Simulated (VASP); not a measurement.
# InAs: relaxation with set parts of the cell free, by free to move

InAs, P1 (no. 1), 8 atoms in the cell. PBE, constrained relaxation; PAW potentials In_d, As (PBE set).

| Free to move | Volume (Å³/atom) | Pressure in a fresh run at the final cell (GPa) | Pressure printed at the end of the relaxation (GPa) | Ionic steps, all stages | Electronic steps, all stages |
|---|---|---|---|---|---|
| atoms | 27.934 | 3.23 | 3.23 | 19 | 122 |
| atoms, shape and volume | 29.544 | 0.05 | 0.05 | 19 | 153 |
| atoms and shape at fixed volume | 27.934 | 3.24 | 3.24 | 21 | 144 |
| shape alone | 27.934 | 3.31 | 3.30 | 11 | 77 |
| shape and volume | 29.610 | 0.01 | 0.01 | 15 | 118 |
| volume alone | 29.630 | 0.01 | 0.01 | 7 | 74 |
| atoms and volume | 29.552 | 0.04 | 0.04 | 20 | 163 |
| atoms and the z components of the lattice | 29.067 | 0.86 | 0.86 | 20 | 142 |
| atoms and the x and y components of the lattice | 29.410 | 0.26 | 0.26 | 19 | 150 |
| atoms and the y and z components of the lattice | 29.405 | 0.27 | 0.27 | 19 | 150 |

Limits: the start was distorted on purpose (random strain, atoms moved at random), so the space group given is the start's and not the crystal's.

## Input of the first row

INCAR.step1:
```
SYSTEM = InAs
  PREC = Accurate
  ENCUT = 350
  EDIFF = 1E-6
  ISMEAR = 0
  SIGMA = 0.05
  LREAL = .False.
  LASPH = .True.
  NELM = 100
  ALGO = Normal
  LWAVE = .False.
  LCHARG = .False.
  IBRION = 2
  NSW = 80
  ISIF = 2
  EDIFFG = -0.01
  POTIM = 0.5
  ISYM = 0
  KPAR = 4
```

INCAR.step3, as INCAR.step1 but for:
```
- IBRION = 2
- NSW = 80
- EDIFFG = -0.01
- POTIM = 0.5
+ NSW = 0
```

KPOINTS:
```
k-points
0
Gamma
  3 3 3
```

POSCAR.step1:
```
InAs
1.0
    6.0568590000     -0.0145330000     -0.0062330000
   -0.0145330000      6.0906470000      0.0310100000
   -0.0062330000      0.0310100000      6.0580060000
In As
4 4
Direct
    0.0049360000      0.0031780000      0.0006840000
   -0.0076810000      0.5038190000      0.5015710000
    0.4981830000      0.0013380000      0.5009450000
    0.5045420000      0.4971090000      0.0023390000
    0.2466560000      0.2456450000      0.2444660000
    0.2568740000      0.7471950000      0.7459180000
    0.7463080000      0.2449230000      0.7482180000
    0.7501820000      0.7567930000      0.2558590000
```

POSCAR.step3:
```
InAs
1.0
    6.0568590000     -0.0145330000     -0.0062330000
   -0.0145330000      6.0906470000      0.0310100000
   -0.0062330000      0.0310100000      6.0580060000
In As
4 4
Direct
    0.0011819999      0.9996003937      0.9993878307
    0.0010592703      0.4998241560      0.4995762627
    0.5010466667      0.0000180403      0.4993711798
    0.5012128108      0.4997424465      0.9995671253
    0.2486258697      0.2502593758      0.2504437099
    0.2490816996      0.7501744682      0.7504616718
    0.7489159586      0.2501075526      0.7505805014
    0.7488757244      0.7502735669      0.2506117184
```

Commands (each step's output is kept before the next begins):
```
cat potpaw_PBE.64/In_d/POTCAR potpaw_PBE.64/As/POTCAR > POTCAR
cp INCAR.step1 INCAR
cp POSCAR.step1 POSCAR
mpirun -np 4 vasp_std > vasp.out
cp CONTCAR POSCAR
mpirun -np 4 vasp_std > vasp.out
cp CONTCAR POSCAR
cp INCAR.step3 INCAR
cp POSCAR.step3 POSCAR
mpirun -np 4 vasp_std > vasp.out
```

Changes of the last row against the first:
```
(steps 1 and 2)
- ISIF = 2
+ ISIF = 3
+ LATTICE_CONSTRAINTS = .FALSE. .TRUE. .TRUE.
```

VASP 6.6.1 took 295 s on 4 cores (AMD EPYC 7R13 (Zen 3)), a shared host.
